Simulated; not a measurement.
Does ZnPbO3 in Amm2 form from PbO2 and ZnO?

Plane-wave DFT with scalar-relativistic PAW potentials, cutoff 500 eV, Γ-centred meshes chosen by cell and gap, Gaussian smearing with energies taken to zero width. Every cell was relaxed (cell and atoms) in a run of its own, within the symmetry of its start. Functional: r2SCAN.

The ternary relaxed to Amm2, 5 atoms in the computed cell, a = 3.336 Å, b = 4.217 Å, c = 10.254 Å; sites (symmetry × multiplicity) Zn mm2 × 2, Pb mm2 × 2, O mm2 × 2 + mm2 × 2 + mm2 × 2.

Total energies hold large constants for each element; a whole number of eV per atom of each element is taken off below, which cancels in a balanced reaction.

| compound | lowest structure computed | structures tried | V (Å³/atom) | gap on mesh (eV) | E (eV per formula unit, common shift removed) |
| --- | --- | --- | --- | --- | --- |
| ZnPbO3 | Amm2 | 2 | 14.43 | 0.00 | -5.3782 |
| PbO2 | P4_2/mnm | 7 | 14.10 | 0.06 | -2.7138 |
| ZnO | P6_3mc | 4 | 11.81 | 1.24 | -2.9265 |

Problem. Balance the reaction and work out its energy at 0 K.

Solution. The balance is PbO2 + ZnO → ZnPbO3. ΔE = 0.262 eV per formula unit, 52 meV/atom, and the volume changes by 9.4 %. This form of the ternary lies above these binaries, so at 0 K it is at best metastable, by at least this much. Against the elements it is bound by 1.18 eV/atom, 23 times the size of this reaction energy: the binaries together are bound more strongly still, and stability is decided by the small difference. A lower form of a binary that wasn't tried would raise the value, and a lower form of the ternary would lower it.

Spin-orbit coupling is left out, which matters for the bands of heavy elements. For Tl, Pb and Bi spin-orbit coupling shifts energies too.

Run times: 6 timed runs behind this took 7.8 s to 3.9 min of wall time each (median 30 s), on 1 to 8 threads of various Arm Neoverse and Intel Xeon processors (where recorded). Launch command of the longest: `dft run input.yaml --threads 1 --pin off --max-ram 2560MiB --backend cpu --events-out ev --progress --plain --runs-dir out`. Some hosts were shared, and the program was a development build.
